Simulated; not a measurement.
Input file:

```yaml
crystal:
  lattice:
    - [4.1027082805, 0.0, 0.0]
    - [-2.0513541402, 3.5530495952, 0.0]
    - [0.0, 0.0, 4.21125]
  atoms:
    - { symbol: Ca, position: [0.0, 0.0, 0.0106856634] }
    - { symbol: Si, position: [0.33333333, 0.66666667, 0.5] }
    - { symbol: Si, position: [0.66666667, 0.33333333, 0.5] }
basis:
  ecutwfc: 420
kpoints:
  mp_grid: { grid: [12, 12, 10] }
hamiltonian:
  xc: pbesol
scf:
  occupations: { method: gaussian, width: 0.1 }
output:
  forces: true
  stress: true
  eigenvalues: true
```

Command:
```bash
dft run input.yaml --threads 1 --pin off --max-ram 1331MiB --backend cpu --events-out ev --progress --plain --runs-dir out
```

These are results of an electronic-structure code, DFT PBEsol, scalar-relativistic, plane waves, PAW, not measurements.

From the run's log, abridged:

```
Pseudopotentials: kind: paw
Pseudopotential: Ca, paw, valence charge 10, recommended cutoff 420 eV (normal)
Pseudopotential: Si, paw, valence charge 4, recommended cutoff 420 eV (normal)
Functional definition: PBEsol
Crystal: 3 atoms, lattice volume = 61.388 Å³
Basis set: ecut = 420 eV, 1191 PW (Γ), exchange–correlation on 60×60×60 points (8 copies of the dense FFT grid, shifted against one another)
Bands: 13, of which v1, the nominal top of the filled ones, is band 9 counted from 1 (8 counted from 0)
Symmetry: 12 space group operations
Space group: P6mm (ITA 183), of the structure as read, at distance tolerance 3.9e-5 Å
k-points: 114 of 1440 (time reversal used)
Initial density: superposition of atomic densities (neutral atoms: chi_scale 0, normalization atom), corrected by the library's trained network
Initial wavefunctions: pseudopotential atomic-orbital guess
Functional: x = pbesol(κ = 0.804, μ = 0.12345679), c = pbesol(β = 0.046)
SCF iter   1: F=—  HF=-3037.813703 eV  |F-HF|=—  |Δ(HF+E_count)|=         —  Δρ=3.64e-3  dr2=2.70e-2  ethr=1.77e-3  ⟨swp⟩=6.5  Hψ=10215  notcnv=0
SCF iter   2: F=—  HF=-3037.808380 eV  |F-HF|=—  |Δ(HF+E_count)|=   5.32e-3  Δρ=2.34e-3  dr2=1.13e-2  ethr=1.50e-4  ⟨swp⟩=1.0  Hψ=2394  notcnv=0
SCF iter   3: F=—  HF=-3037.804905 eV  |F-HF|=—  |Δ(HF+E_count)|=   3.47e-3  Δρ=2.44e-4  dr2=6.19e-5  ethr=6.27e-5  ⟨swp⟩=2.0  Hψ=2003  notcnv=0
SCF iter   4: F=—  HF=-3037.804888 eV  |F-HF|=—  |Δ(HF+E_count)|=   1.76e-5  Δρ=1.54e-4  dr2=3.55e-5  ethr=3.44e-7  ⟨swp⟩=2.0  Hψ=2401  notcnv=0
SCF iter   5: F=—  HF=-3037.804876 eV  |F-HF|=—  |Δ(HF+E_count)|=   1.24e-5  Δρ=3.80e-5  dr2=1.93e-6  ethr=1.97e-7  ⟨swp⟩=2.7  Hψ=2303  notcnv=0
SCF iter   6: F=—  HF=-3037.804875 eV  |F-HF|=—  |Δ(HF+E_count)|=   5.99e-7  Δρ=1.11e-5  dr2=1.83e-7  ethr=1.07e-8  ⟨swp⟩=2.6  Hψ=2193  notcnv=0
SCF iter   7: F=-3037.804875 eV  HF=-3037.804875 eV  |F-HF|=3.55e-9  |Δ(HF+E_count)|=   5.06e-8  Δρ=1.96e-6  dr2=4.53e-9  ethr=5.56e-10  ⟨swp⟩=5.3  Hψ=7237  notcnv=0
SCF 1 converged in 7 iterations: F = -3037.804875 eV  dr2 = 4.53e-9
SCF converged after 7 iterations
Free energy (F): -3037.804875 eV
Harris-Foulkes:  -3037.804875 eV  (|F-HF|=3.55e-9)
Internal energy: -3037.796459 eV  (E = F + TS)
E sigma→0 (E₀):  -3037.800667 eV
Entropy (-TS):   -0.008416 eV (-2.805 meV/atom)
Fermi energy:    8.266883 eV
--- Per-component energies (eV) ---
  E_band       = -111.048063
  E_kinetic    = 359.754644
  E_local      = -782.080236  (includes V_loc(G=0)·N_el)
  E_nonlocal   = 116.155231
  E_hartree    = 264.853091
  E_xc         = -246.058657
  E_vxc        = -265.135394  (∫ρ·V_xc dr)
  E_paw        = -1834.330991  (= ΣΔE_a)
  E_vpaw       = -69.447328  (= ΣTr[D̂ρ^β])
  E_aug_tail   = 0.000006  (compensation charges beyond the density's cutoff)
  E_ewald      = -916.271464
  E_core_change = 0.181916  (= ΣΔE_core)
  E_smearing   = -0.008416  (= −TS)
--- Forces (eV/Å), atoms counted from 1 ---
  atom   1  Ca     0.00000000     0.00000000    -0.23610814
  atom   2  Si     0.00000000     0.00000000     0.11805212
  atom   3  Si     0.00000000     0.00000000     0.11805212
--- Stress (GPa, compression-positive) ---
       -2.157733       0.000000       0.000000
        0.000000      -2.157733       0.000000
        0.000000       0.000000      -1.049234
  P = ⅓ Tr σ = -1.7882 GPa (-17.882 kbar)
--- Band table (eV; the first three rows and the last of 114) ---
  k-point 0: bands = ["-32.3046", "-13.4733", "-13.3944", "-13.3944", "-3.3359", "5.5824", "5.5824", "5.9045", "7.4305", "8.0987", "9.5688", "9.5688", "11.9681"]
  k-point 1: bands = ["-32.3044", "-13.4802", "-13.3939", "-13.3939", "-3.2855", "5.3967", "5.6198", "5.6198", "7.4792", "8.6495", "9.3913", "9.3913", "12.2702"]
  k-point 2: bands = ["-32.3038", "-13.4984", "-13.3925", "-13.3925", "-3.1473", "4.5208", "5.7231", "5.7231", "7.6163", "9.0376", "9.0376", "9.6510", "11.6802"]
  k-point 113: bands = ["-32.2958", "-13.5105", "-13.4481", "-13.4481", "-0.1958", "-0.1958", "3.3522", "5.9072", "5.9072", "10.0599", "11.5698", "11.5698", "12.5733"]
```

Self-consistency was reached.

Run time: the PBEsol single point behind this (3 atoms in its input) took 16 s of wall time on one thread (processor not recorded). The program was a development build.
